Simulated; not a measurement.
Run this with the Python package of the program (0.2.0) and show what comes out.

Contents of `input.yaml`:
```yaml
crystal:
  lattice:
    - [4.972945, 0.0, 0.0]
    - [0.0, 6.790122, 0.0]
    - [-0.527862, 0.0, 5.912436]
  atoms:
    - { symbol: H, position: [0.5, 0.5, 0.5] }
    - { symbol: H, position: [0.5, 0.5, 0.0] }
    - { symbol: As, position: [0.5, 0.208066, 0.25] }
    - { symbol: As, position: [0.5, 0.791934, 0.75] }
    - { symbol: Pb, position: [0.0, 0.796908, 0.25] }
    - { symbol: Pb, position: [0.0, 0.203092, 0.75] }
    - { symbol: O, position: [0.360277, 0.358156, 0.445931] }
    - { symbol: O, position: [0.639723, 0.358156, 0.054069] }
    - { symbol: O, position: [0.639723, 0.641844, 0.554069] }
    - { symbol: O, position: [0.360277, 0.641844, 0.945931] }
    - { symbol: O, position: [0.248179, 0.070284, 0.109582] }
    - { symbol: O, position: [0.751821, 0.070284, 0.390418] }
    - { symbol: O, position: [0.751821, 0.929716, 0.890418] }
    - { symbol: O, position: [0.248179, 0.929716, 0.609582] }
kpoints:
  mp_grid: { grid: [4, 3, 3] }
hamiltonian:
  xc: pbesol
scf:
  occupations: { method: fixed }
basis:
  ecutwfc: "19 Ha"
output:
  stress: true
  eigenvalues: true
relax:
  f_tol: 0.01
```

The script, `convert_ashpbo4.py`:
```python
import dft as az

setup = az.Calculation.from_yaml("input.yaml")
print(setup.to_python())
```

```console
$ python convert_ashpbo4.py
(
    az.Lattice.of(((4.972945, 0.0, 0.0), (0.0, 6.790122, 0.0), (-0.527862, 0.0, 5.912436)))
    .atom("H", (0.5, 0.5, 0.5))
    .atom("H", (0.5, 0.5, 0.0))
    .atom("As", (0.5, 0.208066, 0.25))
    .atom("As", (0.5, 0.791934, 0.75))
    .atom("Pb", (0.0, 0.796908, 0.25))
    .atom("Pb", (0.0, 0.203092, 0.75))
    .atom("O", (0.360277, 0.358156, 0.445931))
    .atom("O", (0.639723, 0.358156, 0.054069))
    .atom("O", (0.639723, 0.641844, 0.554069))
    .atom("O", (0.360277, 0.641844, 0.945931))
    .atom("O", (0.248179, 0.070284, 0.109582))
    .atom("O", (0.751821, 0.070284, 0.390418))
    .atom("O", (0.751821, 0.929716, 0.890418))
    .atom("O", (0.248179, 0.929716, 0.609582))
    .calculation()
    .basis(cutoff=517.016338673772)
    .kpoints(4, 3, 3)
    .functional("pbesol")
    .occupations(method="fixed")
    .relax(force_tolerance=0.01)
    .stress()
    .band_table(publish=True)
)
```

The input is only written out: it wasn't run, and its settings aren't tested. The structure comes from a database and needn't be a stable phase.

The run behind this (14 atoms in its input) took 0.3 s of wall time on one thread of Arm Neoverse V2. The host was shared with other jobs. The program was a development build.
